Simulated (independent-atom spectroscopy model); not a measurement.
**ZnAg₂GeO₄: ion backscattering**

Material: ZnAg₂GeO₄, density 6.312 g/cm³ (from a cell in the Crystallography Open Database). Calculated for a thin film: kinematic factor at the mean atomic weight, Rutherford cross section in the laboratory frame with L'Ecuyer screening, area = atoms × cross section. Energy loss, isotope splitting and nuclear resonances are left out, resolution is ideal, and atoms about as light as the ion give no peak.

Input settings:

```yaml
task: "rbs"
elements: ["Zn", "Ag", "Ge", "O"]
counts: [1, 2, 1, 4]
density: 6.312   # g/cm^3
ion: "He"
ion_energy: 2.0   # MeV
scattering_angle: 170   # deg
```

Conditions: 2 MeV ⁴He ions, scattering angle 170°.

```tsv
energy (keV)	assignment	relative intensity	kinematic factor	cross section (b/sr)
725	O	5.2	0.3625	0.0741
1568	Zn	20.4	0.7840	1.17
1607	Ge	23.2	0.8033	1.33
1726	Ag	100.0	0.8630	2.87
```
